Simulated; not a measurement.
The system is Pa.

```
Pa
1.0
    -1.96250    1.96250    1.61900
     1.96250   -1.96250    1.61900
     1.96250    1.96250   -1.61900
Pa
1
Cartesian
  0.0000 0.0000 0.0000
```

Base run:

* Program: an electronic-structure code
* Functional: PBEsol
* Potentials or basis: all-electron LAPW, scalar-relativistic
* Cutoff: 207 eV
* Density cutoff: 827 eV
* Basis error allowed: 0.001 eV/atom
* k mesh: 8 × 8 × 8
* Occupations: fermi-dirac, width 0.05 eV
* Spin: no spin polarisation

Its results: pressure -6.2 GPa.

Q: After a change of settings the same cell gave: pressure -23.8 GPa. Which change was it?
A. functional from PBEsol to r2SCAN; k mesh from 8 × 8 × 8 to 11 × 11 × 11
B. functional from PBEsol to LDA; k mesh from 8 × 8 × 8 to 11 × 11 × 11
C. potentials or basis from all-electron LAPW, scalar-relativistic to all-electron LAPW, inner shells corrected to Dirac's equation; k mesh from 8 × 8 × 8 to 11 × 11 × 11
D. potentials or basis from all-electron LAPW, scalar-relativistic to all-electron LAPW, non-relativistic; k mesh from 8 × 8 × 8 to 11 × 11 × 11

A: D.

Caveats: an open f shell can end in a state above the lowest; the k mesh is thin for a metal, which can move the energy by tens of meV per atom (some runs); relativity is left out, which matters for the heavier elements (some runs).

Not every run made on this cell is shown here.

Wall time of the runs: LDA band structure, 11 s; PBEsol band structure (5 runs), 6.5 to 19 s each; r2SCAN band structure, 23 s; PBEsol band structure with spin-orbit coupling, 65 s. They ran on 2 threads of AMD EPYC 7R43 (Zen 3) or Intel Xeon Platinum 8375C (Ice Lake). This isn't a like-for-like benchmark. The hosts were shared, so the times are rough. The program was a development build.
